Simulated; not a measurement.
# YTl under changes of volume

One of the cells (26.388 Å³/atom); the others are scaled copies at fixed shape and fractional positions:

```
Tl Y
1.0
     3.75100    0.00000    0.00000
     0.00000    3.75100    0.00000
     0.00000    0.00000    3.75100
Tl Y
1 1
Direct
  0.00000 0.00000 0.00000
  0.50000 0.50000 0.50000
```

| Item | Value |
| --- | --- |
| Program | unnamed code |
| Functional | PBE |
| Potentials or basis | all-electron LAPW, scalar-relativistic |
| Cutoff | 186 eV (chosen from the basis error) |
| Basis error allowed | 0.0005 eV/atom |
| k mesh | 7 × 7 × 7 |
| Occupations | fermi-dirac, width 0.05 eV |
| Spin | no spin polarisation |

| volume (Å³/atom) | energy over the lowest point (meV/atom) | pressure (GPa) |
| --- | --- | --- |
| 24.805 | 51.97 | 7.0 |
| 25.333 | 32.04 | 5.3 |
| 25.861 | 17.46 | 3.8 |
| 26.388 | 7.60 | 2.4 |
| 26.916 | 1.93 | 1.2 |
| 27.444 | 0.00 | 0.1 |
| 27.972 | ? | ? |

Problem. What does the run at 27.972 Å³/atom give?

Solution. Energy over the lowest point 1.45 meV/atom; pressure -0.9 GPa.

Worked out: A Birch-Murnaghan fit of order 3 (a polynomial in V^(-2/3)) to the other rows has its minimum at 27.48 Å³/atom, just outside them, with B0 = V·E''(V) = 52 GPa and B' = 5.1. It gives 1.39 meV/atom at 27.972 Å³/atom, against the run's 1.45, and -dE/dV = -0.9 GPa, against -0.9.

Energies are extrapolated to zero smearing.

Time and hardware: 7 timed runs behind this (PBE single point; inputs of 2 atoms) needed 8.3 to 8.8 s of wall time each (median 8.4 s), on one thread of Arm Neoverse V2. Launch command: `dft run input.yaml --threads 1 --pin off --max-ram 3072MiB --backend cpu --events-out ev --progress --plain --runs-dir out`. The hosts were shared, so the times are rough. The program was a development build.
